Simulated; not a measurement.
# CaPb3: pressure against volume

CaPb3, Pm-3m, a = 4.862 Å. The structure is a COD entry; whether it is the stable form wasn't checked. The program: PBEsol, PAW, 420 eV, Γ-centred 10×10×10 mesh on 4 atoms, Gaussian smearing 0.10 eV; no spin polarisation. Symmetry fixes shape and atoms, so the cell is only scaled; pressure is positive in compression.

```
V (Å³/atom) P (GPa)
     27.001     3.15
     27.863     1.44
     28.724     0.00
     29.586        ?
     30.448    -2.24
```

**Question.** Take V0 = 28.724 Å³/atom, fit the third-order Birch–Murnaghan form to the other rows, and predict the missing pressure.

**Answer.** With the Eulerian strain f = ½[(V0/V)^(2/3) − 1] and y = P/[3f(1 + 2f)^(5/2)], the form is the line y = B0 + 1.5 B0 (B0′ − 4) f. Rows (f, y): 0.02105, 45.0; 0.01025, 44.5; -0.01906, 43.2. Means f = 0.004080, y = 44.233; Σ(Δf)² = 0.0008615, ΣΔfΔy = 0.03857; the slope is their ratio. y = 44.05 + 44.77 f GPa, so B0 = 44.0 GPa and B0′ = 4 + 2 × (44.77)/(3 × 44.05) = 4.68. At V = 29.586, f = -0.00976, y = 43.61 and P = -1.22 GPa. The run gave -1.22 GPa, the same to the digits shown.

Spin–orbit coupling is left out, which can shift energies with elements as heavy as these.

Wall-clock times with 4 atoms in the input, where recorded: PBEsol single point (4 runs), 10 to 13 s each on one thread of Arm Neoverse V1; PBEsol cell relaxation, 42 s on one thread of Arm Neoverse V2. The times give a sense of scale, and aren't a controlled comparison. The hosts were shared, and the program was a development build.
